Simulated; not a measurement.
Input of a run:

File input.yaml:

```yaml
crystal:
  lattice:
    - [0.0, 3.095, 3.095]
    - [3.095, 0.0, 3.095]
    - [3.095, 3.095, 0.0]
  atoms:
    - { symbol: Sb, position: [0.0, 0.0, 0.0] }
    - { symbol: "Y", position: [0.5, 0.5, 0.5] }
kpoints:
  mp_grid: { grid: [8, 8, 8] }
scf:
  occupations: { method: gaussian, width: 0.012 }
hamiltonian:
  xc: pbe
  pseudopotentials: { kind: all_electron, lapw: { basis_error: 0.001 } }
output:
  forces: true
  stress: true
  eigenvalues: true
```

Potentials or basis: all-electron LAPW, scalar-relativistic.

Command:

```bash
$ dft run input.yaml --threads 1 --pin off --max-ram 3072MiB --backend cpu --events-out ev --progress --plain --runs-dir out
```

Task: What does it give for the band gap on the k mesh?

Result: None (metal or under the smearing width).

Task: Estimate the pressure.

Result: 0.5 GPa.

The run has no spin-orbit coupling, so splittings on Sb are missing.

Run time: the PBE single point behind this (2 atoms in its input) took 5.7 s (wall time) on one thread of Intel Xeon Platinum 8488C (Sapphire Rapids), with a peak memory of 0.35 GiB. The host was shared, so the time is rough. The program was a development build.
